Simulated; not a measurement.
## TiO2 with vanadium replacing Ti: Gradients around a point defect

Defect: vanadium replacing Ti, cell charge +1, 36 atoms; a supercell of TiO2 (rutile type, P4_2/mnm) built from an entry of the Crystallography Open Database (COD), with the ions relaxed around the defect (PBE).

```
V Ti O
1.0
     4.59400    4.59400    0.00000
    -4.59400    4.59400    0.00000
     0.00000    0.00000    8.87700
V Ti O
1 11 24
Direct
  0.00000 0.00000 0.00000
  0.00000 0.00000 0.33444
  0.00000 0.00000 0.66556
  0.50000 0.50000 0.00000
  0.50000 0.50000 0.33296
  0.50000 0.50000 0.66704
  0.50000 0.00000 0.16717
  0.50000 0.00000 0.50000
  0.50000 0.00000 0.83283
  0.00000 0.50000 0.16552
  0.00000 0.50000 0.50000
  0.00000 0.50000 0.83448
  0.29892 0.00000 0.00000
  0.30254 0.00000 0.33215
  0.30254 0.00000 0.66785
  0.80480 0.50000 0.00000
  0.80590 0.50000 0.33211
  0.80590 0.50000 0.66789
  0.50000 0.30366 0.16660
  0.50000 0.30352 0.50000
  0.50000 0.30366 0.83340
  0.00000 0.80902 0.15668
  0.00000 0.80621 0.50000
  0.00000 0.80902 0.84332
  0.70108 0.00000 0.00000
  0.69746 0.00000 0.33215
  0.69746 0.00000 0.66785
  0.19520 0.50000 0.00000
  0.19410 0.50000 0.33211
  0.19410 0.50000 0.66789
  0.50000 0.69634 0.16660
  0.50000 0.69648 0.50000
  0.50000 0.69634 0.83340
  0.00000 0.19098 0.15668
  0.00000 0.19379 0.50000
  0.00000 0.19098 0.84332
```

Sites (sets of like atoms) are named by element and the number of their first atom in this list.

The defect sits at fractional position (0.0000, 0.0000, 0.0000).

All values are calculated (DFT, PBE, plane waves and PAW (field gradients read without the response of the frozen cores, which leaves them typically 4 to 6 % off), scalar-relativistic, 420 eV cutoff, Γ-centred 4×4×3 k-points, Fermi–Dirac smearing 0.01 eV, cell charge +1), not measured.

V_zz is the principal component of the electric field gradient with the largest magnitude, η = (V_xx − V_yy)/V_zz and C_Q = eQV_zz/h.

Moments used: Q(51V) = -52.00 mb; Q(17O) = -25.58 mb; Q(47Ti) = 302.0 mb.

(1) List the sites by distance from the defect with their parameters.

Results:

(1) The run is not spin-polarised.

```json
{"site": "V", "atoms alike": "1", "distance (Å)": "0.00", "to the next image (Å)": "6.50", "V_zz (10²¹ V/m²)": "3.38", "η": "0.28", "C_Q (MHz)": "-4.25"}
{"site": "O22", "atoms alike": "4", "distance (Å)": "1.86", "to the next image (Å)": "5.44", "V_zz (10²¹ V/m²)": "-2.41", "η": "0.96", "C_Q (MHz)": "1.49"}
{"site": "O13", "atoms alike": "2", "distance (Å)": "1.94", "to the next image (Å)": "4.55", "V_zz (10²¹ V/m²)": "4.47", "η": "0.50", "C_Q (MHz)": "-2.77"}
{"site": "Ti2", "atoms alike": "2", "distance (Å)": "2.97", "to the next image (Å)": "5.91", "V_zz (10²¹ V/m²)": "2.43", "η": "0.06", "C_Q (MHz)": "17.7"}
{"site": "O16", "atoms alike": "2", "distance (Å)": "3.49", "to the next image (Å)": "3.49", "V_zz (10²¹ V/m²)": "2.16", "η": "0.77", "C_Q (MHz)": "-1.34"}
{"site": "O14", "atoms alike": "4", "distance (Å)": "3.54", "to the next image (Å)": "5.41", "V_zz (10²¹ V/m²)": "-2.65", "η": "0.95", "C_Q (MHz)": "1.64"}
{"site": "Ti10", "atoms alike": "2", "distance (Å)": "3.57", "to the next image (Å)": "3.57", "V_zz (10²¹ V/m²)": "3.89", "η": "0.86", "C_Q (MHz)": "28.4"}
{"site": "Ti7", "atoms alike": "2", "distance (Å)": "3.57", "to the next image (Å)": "3.57", "V_zz (10²¹ V/m²)": "-1.05", "η": "0.79", "C_Q (MHz)": "-7.69"}
{"site": "O19", "atoms alike": "4", "distance (Å)": "4.08", "to the next image (Å)": "4.08", "V_zz (10²¹ V/m²)": "-2.36", "η": "0.99", "C_Q (MHz)": "1.46"}
{"site": "O17", "atoms alike": "4", "distance (Å)": "4.56", "to the next image (Å)": "4.56", "V_zz (10²¹ V/m²)": "2.08", "η": "0.62", "C_Q (MHz)": "-1.29"}
{"site": "Ti4", "atoms alike": "1", "distance (Å)": "4.59", "to the next image (Å)": "4.59", "V_zz (10²¹ V/m²)": "-2.22", "η": "0.21", "C_Q (MHz)": "-16.2"}
{"site": "O23", "atoms alike": "2", "distance (Å)": "4.61", "to the next image (Å)": "4.61", "V_zz (10²¹ V/m²)": "-2.97", "η": "0.69", "C_Q (MHz)": "1.84"}
{"site": "Ti8", "atoms alike": "1", "distance (Å)": "5.50", "to the next image (Å)": "5.50", "V_zz (10²¹ V/m²)": "1.46", "η": "0.75", "C_Q (MHz)": "10.7"}
{"site": "O20", "atoms alike": "2", "distance (Å)": "5.84", "to the next image (Å)": "5.84", "V_zz (10²¹ V/m²)": "2.29", "η": "0.93", "C_Q (MHz)": "-1.41"}
```

The nearest sites are listed, then the nearest (where missing) and the farthest of each element: 14 of 16 sites, with |V_zz| up to 3.00 on the others.

In the pure host the sites of O and Ti aren't cubic and carry a gradient already, which isn't given here, so their values aren't the defect's effect alone.

The impurity has 6 O at 1.86–1.94 Å.

The defect repeats with the cell of 36 atoms, so it feels its images. O16, Ti10, Ti7, O19, O17, Ti4 and O23 and others lie about as near to a second image as to the first, so V_zz and η there (zeros too) aren't those beside a lone defect. The relaxation keeps the site symmetry mmm of the start, so the impurity can't leave its site; a start off the site could end lower. A uniform background compensates the cell's charge. Where η is near 1 the sign of V_zz means little.

The relaxation (6 steps) took 73 s of wall time (4.7 min of CPU time) and 2.3 GiB at its peak, on 4 threads of Intel Xeon Platinum 8488C (Sapphire Rapids) (x86_64; 8 cores open to the job, memory cap 8.0 GiB, no GPU), a shared host with a load of 0.3 a core.
